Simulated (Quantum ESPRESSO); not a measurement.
# HfS2 (P-3m1) in Quantum ESPRESSO: further runs, part 3 of 3

Quantum ESPRESSO 7.5. Earlier steps stand in the parts before.

### 5 Optical spectrum, EV93, collinear spin, ferromagnetic start (atoms moved at random, drawn with an rms of 0.02 Å)

Contents of pw.in:

```
&CONTROL
  calculation = 'scf'
  prefix = 'pwscf'
  outdir = './tmp'
  pseudo_dir = './pseudo'
  tprnfor = .true.
  tstress = .true.
  disk_io = 'low'
/
&SYSTEM
  ibrav = 0
  nat = 3
  ntyp = 2
  ecutwfc = 58
  nbnd = 35
  input_dft = 'ev93'
  occupations = 'smearing'
  smearing = 'mv'
  degauss = 0.01469973
  nspin = 2
  starting_magnetization(1) = 0.0417
  starting_magnetization(2) = 0
  nosym = .true.
  noinv = .true.
/
&ELECTRONS
  conv_thr = 6d-10
  electron_maxstep = 120
  mixing_beta = 0.7
/
ATOMIC_SPECIES
Hf   178.4900 Hf.upf
S     32.0600 S.upf
CELL_PARAMETERS angstrom
   3.6396641800    0.0000000000    0.0000000000
  -1.8198320900    3.1520416411    0.0000000000
   0.0000000000    0.0000000000    6.0555624700
ATOMIC_POSITIONS crystal
Hf     0.0022920000   -0.0021690000   -0.0009980000
S      0.3314470000    0.6652870000    0.2358370000
S      0.6701860000    0.3347550000    0.7649610000
K_POINTS automatic
4 4 3 0 0 0
```

Contents of epsilon.in:

```
&INPUTPP
  prefix = 'pwscf'
  outdir = './tmp'
  calculation = 'eps'
/
&ENERGY_GRID
  smeartype = 'gauss'
  intersmear = 0.2
  intrasmear = 0
  wmin = 0
  wmax = 25
  nw = 251
/
```

Potentials or basis: PseudoDojo 0.4.1 SR PBE standard.

Started as:

```console
$ OMP_NUM_THREADS=1 pw.x -in pw.in > pw.out
$ OMP_NUM_THREADS=1 epsilon.x -in epsilon.in > epsilon.out
```

pw.out:

```text
This program is part of the open-source Quantum ESPRESSO suite
     for quantum simulation of materials; please cite
         "P. Giannozzi et al., J. Phys.:Condens. Matter 21 395502 (2009);
         "P. Giannozzi et al., J. Phys.:Condens. Matter 29 465901 (2017);
         "P. Giannozzi et al., J. Chem. Phys. 152 154105 (2020);
     in publications or presentations arising from this work. More details at

     IMPORTANT: XC functional enforced from input :
     Exchange-correlation= EV93
                           (   1   4  25   0   0   0   0)
     Any further DFT definition will be discarded
     Please, verify this is what you really want

     G-vector sticks info
     --------------------
     sticks:   dense  smooth     PW     G-vecs:    dense   smooth      PW
     Sum         757     757    241                27991    27991    4975

     Using Slab Decomposition
[... 1014 lines left out ...]
   -55.8740 -24.3134 -24.2592 -24.2475  -4.6262  -4.5444   3.1926   3.6831
     4.3723   4.8839   5.1095   5.8172   9.9402  10.3480  11.3143  12.6443
    13.7889  15.5490  15.6760  16.5446  17.1621  18.6522  19.1381  19.7022
    20.3823  20.8846  22.7749  23.5482  23.9834  25.6882  26.4773  27.0111
    27.7441  28.4983  28.8970

     the Fermi energy is     7.8144 ev

!    total energy              =    -158.66089132 Ry
     estimated scf accuracy    <          1.4E-10 Ry
     smearing contrib. (-TS)   =       0.00000000 Ry
     internal energy E=F+TS    =    -158.66089132 Ry

     The total energy is F=E-TS. E is the sum of the following terms:
     one-electron contribution =     -60.38762004 Ry
     hartree contribution      =      37.60338201 Ry
     xc contribution           =     -42.88827254 Ry
     ewald contribution        =     -92.98838076 Ry

     total magnetization       =     0.00 Bohr mag/cell
     absolute magnetization    =     0.00 Bohr mag/cell

     convergence has been achieved in  11 iterations

     Forces acting on atoms (cartesian axes, Ry/au):

     atom    1 type  1   force =    -0.00146778    0.00128233    0.00582065
     atom    2 type  2   force =     0.00317408    0.00088765    0.03526383
     atom    3 type  2   force =    -0.00170631   -0.00216999   -0.04108449

     Total force =     0.054659     Total SCF correction =     0.000008

     Computing stress (Cartesian axis) and pressure

          total   stress  (Ry/bohr**3)                   (kbar)     P=      162.35
   0.00118758  -0.00000952   0.00002693          174.70       -1.40        3.96
  -0.00000952   0.00120043   0.00001682           -1.40      176.59        2.48
   0.00002693   0.00001682   0.00092294            3.96        2.48      135.77

=------------------------------------------------------------------------------=
   JOB DONE.
=------------------------------------------------------------------------------=
```

epsilon.out:

```text
This program is part of the open-source Quantum ESPRESSO suite
     for quantum simulation of materials; please cite
         "P. Giannozzi et al., J. Phys.:Condens. Matter 21 395502 (2009);
         "P. Giannozzi et al., J. Phys.:Condens. Matter 29 465901 (2017);
         "P. Giannozzi et al., J. Chem. Phys. 152 154105 (2020);
     in publications or presentations arising from this work. More details at

     Reading input file...
     Broadcasting variables...
     Reading PW restart file...

     IMPORTANT: XC functional enforced from input :
     Exchange-correlation= EV93
                           (   1   4  25   0   0   0   0)
     Any further DFT definition will be discarded
     Please, verify this is what you really want

     G-vector sticks info
     --------------------
     sticks:   dense  smooth     PW     G-vecs:    dense   smooth      PW
     Sum         757     757    241                27991    27991    4975

     Using Slab Decomposition

     Fermi energy [eV] is:  7.81440
     The system is a metal (occupations are not fixed)...
     metallic system: redefining wmin =     0.001000

     Performing eps calculation...

     xx,yy,zz plasmon frequences [eV] are:    19.061896862   19.069886135   18.587238250

     Writing output on file...

=------------------------------------------------------------------------------=
   JOB DONE.
=------------------------------------------------------------------------------=
```

epsi.dat:

```text
# energy grid [eV]     epsi_x  epsi_y  epsi_z
#
    0.001000000    0.000162414    0.000163147    0.000053134
    0.100996000    0.016442013    0.016516199    0.005377050
    0.200992000    0.032952015    0.033100658    0.010764520
    0.300988000    0.049929559    0.050154691    0.016280956
    0.400984000    0.067630387    0.067935151    0.021996903
    0.500980000    0.086339927    0.086728699    0.027991126
[... 243 lines left out ...]
   24.900004000    0.099420678    0.102886987    0.113157353
   25.000000000    0.090476955    0.090964380    0.142382726
```

Results:

- Free energy: -2158.6914 eV
- Pressure: 16.2 GPa
- Largest force: 1.059 eV/Å
- Band gap on the k mesh: 1.79 eV, indirect (least direct gap 2.46 eV)
- Net moment: 0.00 μB per cell
- Absolute moment: 0.00 μB per cell
- Valence electrons inside the program's atomic spheres: Hf 8.75; S 4.64

Forces in eV/Å, atoms in the order of the input:
```
Hf  -0.038  0.033  0.150
S    0.082  0.023  0.907
S   -0.044 -0.056 -1.056
```

Stress tensor (GPa, compression positive):
```
17.47 -0.14  0.40
-0.14 17.66  0.25
 0.40  0.25 13.58
```

Levels at points of the mesh, in eV from the valence-band top:
Spin up:
| k point | band 10 | band 11 | band 12 | band 13 | band 14 | band 15 |
| --- | --- | --- | --- | --- | --- | --- |
| (0.00, 0.00, 0.00) | -0.05 | -0.04 | 0.00 | 2.46 | 2.48 | 3.20 |
| (0.00, -0.50, 0.00) | -2.12 | -1.54 | -1.15 | 1.87 | 4.40 | 4.46 |
| (-0.50, 0.00, 0.00) | -2.15 | -1.51 | -1.15 | 1.88 | 4.41 | 4.48 |
| (-0.50, -0.50, 0.00) | -2.13 | -1.54 | -1.15 | 1.87 | 4.40 | 4.46 |
Spin down:
```tsv
k point	band 8	band 9	band 10	band 11	band 12	band 13	band 14	band 15	band 16	band 17
(0.00, 0.00, 0.00)	-2.64	-2.63	-0.05	-0.04	0.00	2.46	2.48	3.20	5.71	5.76
(0.00, -0.50, 0.00)	-2.56	-2.32	-2.12	-1.54	-1.15	1.87	4.40	4.46	6.53	6.88
(-0.50, 0.00, 0.00)	-2.58	-2.34	-2.15	-1.51	-1.15	1.88	4.41	4.48	6.56	6.85
(-0.50, -0.50, 0.00)	-2.56	-2.32	-2.13	-1.54	-1.15	1.87	4.40	4.46	6.54	6.88
```

Dielectric function (mean over the directions given):
```tsv
energy (eV)	real part	imaginary part
0.30	9.74	0.04
1.30	11.01	0.26
2.30	19.64	3.65
3.30	-6.56	7.54
4.40	3.26	2.47
5.40	7.84	5.83
6.40	2.04	7.46
7.50	-0.07	5.20
8.50	2.68	3.86
9.50	0.47	5.47
10.60	-0.35	4.21
11.60	-0.43	2.35
12.60	0.52	1.71
13.70	-0.18	3.08
14.70	-0.93	2.63
15.70	-1.35	1.64
16.80	-1.02	0.71
17.80	-0.85	0.61
18.80	-0.50	0.38
19.90	-0.19	0.26
```

Caveat: the k mesh is coarse (spacing up to 0.50 Å⁻¹), so the values aren't converged; the potentials were made for another functional, which shifts forces and pressure; the potentials were made for a functional far from this one; the program leaves the non-local potential out of the optical matrix elements, which shifts intensities by tens of percent; this smearing can shift energies of a crystal with a gap; spectra need much finer meshes, so this one isn't converged; independent-particle spectra lack excitons; spin-orbit coupling is left out, which moves the levels of the heavy elements; an odd mesh through Γ misses points on the zone boundary, where band edges often lie.

### 6 Overview

| task | level | potentials or basis | spin | cell | k mesh | smearing | mixing beta | nosym | noinv | other keys | mesh quality | gap on the mesh (eV) | pressure (GPa) | largest force (eV/Å) |
| --- | --- | --- | --- | --- | --- | --- | --- | --- | --- | --- | --- | --- | --- | --- |
| phonons | BLYP | PseudoDojo 0.4.1 SR PBE standard | off | relaxed | 6 × 6 × 4, shifted | fermi-dirac 0.05 eV | 0.5 | - | - | - | not flagged | - | 3.7 | - |
| phonons | vdW-DF-cx | PseudoDojo 0.4.1 SR PBE standard | off | relaxed | 6 × 6 × 4, shifted | fermi-dirac 0.05 eV | 0.5 | - | - | - | not flagged | - | 0.0 | - |
| real-space fields | WC | PseudoDojo 0.4 FR PBE standard | SOC, no magnetisation | atoms moved at random, drawn with an rms of 0.05 Å | 6 × 6 × 4 | cold 0.05 eV | 0.5 | - | - | - | not flagged | 0.98 | -2.3 | 0.42 |
| optical spectrum | EV93 | PseudoDojo 0.4.1 SR PBE standard | collinear, ferromagnetic start | atoms moved at random, drawn with an rms of 0.02 Å | 4 × 4 × 3 | cold 0.2 eV | 0.7 | yes | yes | mixing_beta = 0.7 | coarse | 1.79 | 16.2 | 1.06 |

Alike in all rows: cutoff (eV) 789.

Caveats: some runs use coarse meshes; the potentials were made for another functional, which shifts forces and pressure; this smearing can shift energies of a crystal with a gap (some runs); the cell is more than 3 GPa from zero pressure, which shifts response properties (some runs); this functional lacks dispersion, which binds the layers, so the pressure and a relaxed spacing across them are unreliable (some runs); the potentials were made for a functional far from this one (some runs); the program leaves the non-local potential out of the optical matrix elements, which shifts intensities by tens of percent (some runs); spectra need much finer meshes, so this one isn't converged (some runs).

Total energies depend on the potentials used, so only differences within one code and one set of settings carry meaning.
